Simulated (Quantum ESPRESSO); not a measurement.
# Li3Sb under changes of volume

One of the cells (17.522 Å³/atom); the others are scaled copies at fixed shape and fractional positions:

```
Sb Li
1.0
     0.00000    3.27246    3.27246
     3.27246    0.00000    3.27246
     3.27246    3.27246    0.00000
Sb Li
1 3
Direct
  0.00000 0.00000 0.00000
  0.25000 0.25000 0.25000
  0.75000 0.75000 0.75000
  0.50000 0.50000 0.50000
```

The cell comes from a database or a generator and needn't be the stable form of this composition.

```yaml
Program: Quantum ESPRESSO 7.5
Functional: PBEsol
Potentials_or_basis: GBRV 1.5 PBEsol
Cutoff: 612 eV
Density_cutoff: 4898 eV
k_mesh: 7 × 7 × 7
Occupations: fermi-dirac, width 0.05 eV
Spin: no spin polarisation
```

```csv
volume (Å³/atom),energy over the lowest point (meV/atom),pressure (GPa),gap on the mesh (eV)
16.471,2.30,1.2,0.84
16.822,0.33,0.4,0.83
17.172,0.00,-0.3,0.82
17.522,1.15,-0.9,0.81
17.873,3.64,-1.5,0.80
18.223,7.34,-2.1,0.79
18.574,?,?,?
```

Q: What does the run at 18.574 Å³/atom give?

A: Energy over the lowest point 12.13 meV/atom; pressure -2.5 GPa; gap on the mesh 0.78 eV.

Worked out: A Birch-Murnaghan fit of order 3 (a polynomial in V^(-2/3)) to the other rows has its minimum at 17.07 Å³/atom with B0 = V·E''(V) = 34 GPa and B' = 3.9. It gives 12.15 meV/atom at 18.574 Å³/atom, against the run's 12.13, and -dE/dV = -2.4 GPa, against -2.5. A straight line through the other rows of the gap, of slope -0.495 eV per unit of ln V, extrapolates to 0.78 eV, against the run's 0.78.

Energies are extrapolated to zero smearing.

Caveats: spin-orbit coupling is left out, which moves the levels of the heavy elements; an odd mesh through Γ misses points on the zone boundary, where band edges often lie.

Cost: 7 timed runs behind this (PBEsol single point; inputs of 4 atoms) took 7.8 to 8.9 s of wall time each (median 8.5 s), on 2 MPI ranks of Intel Xeon 6975P-C (Granite Rapids). Launch command: `OMP_NUM_THREADS=1 mpirun -n 2 pw.x -nk 2 -in pw.in > pw.out`. The hosts were shared with other jobs.
